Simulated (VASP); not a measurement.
## TlCl: relaxation of cell and atoms with PBE+D3(BJ)

Crystal: TlCl.

```xyz
2
Lattice="0.0000 3.2309 3.2309 3.2309 0.0000 3.2309 3.2309 3.2309 0.0000" Properties=species:S:1:pos:R:3 pbc="T T T"
Tl    0.0000    0.0000    0.0000
Cl    3.2309    3.2309    3.2309
```

The cell comes from a database or a generator and needn't be the stable form of this composition.

- Program: VASP 6.6.1
- Task: relaxation of cell and atoms
- Functional: PBE
- Dispersion: D3(BJ)
- Potentials or basis: VASP PAW PBE potentials, release 64 (Tl_d, Cl)
- Cutoff: 600 eV
- k mesh: 8 × 8 × 8
- Occupations: gaussian, width 0.01 eV
- Spin: no spin polarisation
- Target pressure: 6 GPa
- Dipole correction: no
- Further INCAR settings: ALGO = Fast; EDIFF = 1e-07; IBRION = 2; EDIFFG = -0.001; NSW = 80; ISIF = 3
- Target pressure: 6 GPa

```yaml
Relaxed_volume: 27.61 Å³/atom
Relaxed_cell: a = 4.275 Å, b = 4.275 Å, c = 4.275 Å, α = 60.00°, β = 60.00°, γ = 60.00°
Space_group_after_relaxing_to_0.05_Å: Fm-3m (No. 225)
Energy_change_on_relaxing_the_enthalpy_is_what_falls: +115.5 meV/atom
Ionic_steps: 7
Pressure_after_relaxing: 6.0 GPa
Band_gap_on_the_k_mesh: 1.62 eV, direct
Dispersion_energy_per_atom: -0.254 eV
```

The path:
```tsv
step	energy change (eV)	largest force (eV/Å)	pressure (GPa)	volume (Å³)
1	0.0000	0.0000	-0.02	67.45
2	0.2097	0.0000	5.50	55.82
3	0.2554	0.0000	6.56	54.60
4	0.2305	0.0000	5.99	55.24
5	0.2392	0.0000	6.18	55.01
6	0.2298	0.0000	5.97	55.26
7	0.2310	0.0000	6.00	55.23
```

Final structure:
```yaml
crystal:
  lattice:
    - [0.00000, 3.02256, 3.02256]
    - [3.02256, 0.00000, 3.02256]
    - [3.02256, 3.02256, 0.00000]
  atoms:
    - { symbol: Tl, position: [0.00000, 0.00000, 0.00000] }
    - { symbol: Cl, position: [0.50000, 0.50000, 0.50000] }
```

Levels at points of the mesh, in eV from the valence-band top:
| k point | band 7 | band 8 | band 9 | band 10 | band 11 | band 12 | band 13 | band 14 |
| --- | --- | --- | --- | --- | --- | --- | --- | --- |
| (0.00, 0.00, 0.00) | -4.55 | -2.99 | -2.99 | -2.99 | 7.25 | 7.25 | 7.25 | 8.41 |
| (0.50, 0.00, 0.00) | -6.39 | -2.67 | -2.67 | 0.00 | 1.62 | 4.25 | 4.25 | 9.49 |
| (0.50, 0.50, 0.00) | -4.64 | -4.07 | -3.61 | -3.61 | 5.01 | 5.70 | 6.48 | 6.48 |

Run time: 94 s on 1 thread of Intel(R) Xeon(R) 6975P-C (Granite Rapids), on a shared host, peak memory 0.27 GiB.

Caveat: the cell is relaxed towards a set pressure, so the enthalpy falls and the energy may rise; the volume moved by over 15 % at a fixed basis, so the end points are rough; spin-orbit coupling is left out, which as a rule narrows the gap of such compounds by several tenths of an eV. PBE gaps usually lie below the measured ones, often by a third to a half.
